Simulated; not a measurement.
## How the vibrations of ZrB change with volume

Method: DFT PBE, scalar-relativistic, plane waves, PAW. Plane waves to 420 eV; Γ-centred k mesh 14×14×14; Fermi-Dirac smearing of 0.15 eV. No spin polarisation. Phonons by linear response, acoustic sum rule imposed.

Relaxed structure:
```cif
data_structure
_symmetry_space_group_name_H-M 'Fm-3m'
_symmetry_Int_Tables_number 225
_cell_length_a 4.9065
_cell_length_b 4.9065
_cell_length_c 4.9065
_cell_angle_alpha 90.000
_cell_angle_beta 90.000
_cell_angle_gamma 90.000
_cell_volume 118.12
loop_
_atom_site_label
_atom_site_type_symbol
_atom_site_symmetry_multiplicity
_atom_site_Wyckoff_symbol
_atom_site_fract_x
_atom_site_fract_y
_atom_site_fract_z
_atom_site_occupancy
Zr1 Zr 4 a 0.00000 0.00000 0.00000 1
B1 B 4 b 0.50000 0.00000 0.00000 1
```

In a metal, frequencies depend on the k mesh and the smearing, soft modes most.

Cells at 0.98 and 1.02 times the equilibrium volume were relaxed in shape and atoms as far as symmetry leaves them free; γ = −d ln ν / d ln V, modes matched by rank.

(1) Give the optical frequencies at Γ (cm⁻¹) at the three volumes and the mode Grüneisen parameters.

(2) What pressures hold the two strained cells, and what bulk modulus follows?

Answers

(1)
```
0.98 V    V  1.02 V     γ  degeneracy
   441  427     414  1.58           3
```

(2) 3.34 GPa at 0.98 V and -3.03 GPa at 1.02 V, so B = −dP/d ln V ≈ 159 GPa.

Wall time of the runs, where recorded: PBE single point (2 runs, 2 atoms), 1.4 to 2.1 s each; PBE cell relaxation (2 atoms), 7.9 s; PBE phonon run (3 runs), 16 to 21 s each. They ran on one thread of Arm Neoverse V2 or Intel Xeon Platinum 8488C (Sapphire Rapids). This isn't a like-for-like benchmark. The hosts were shared, so the times are rough. The program was a development build.
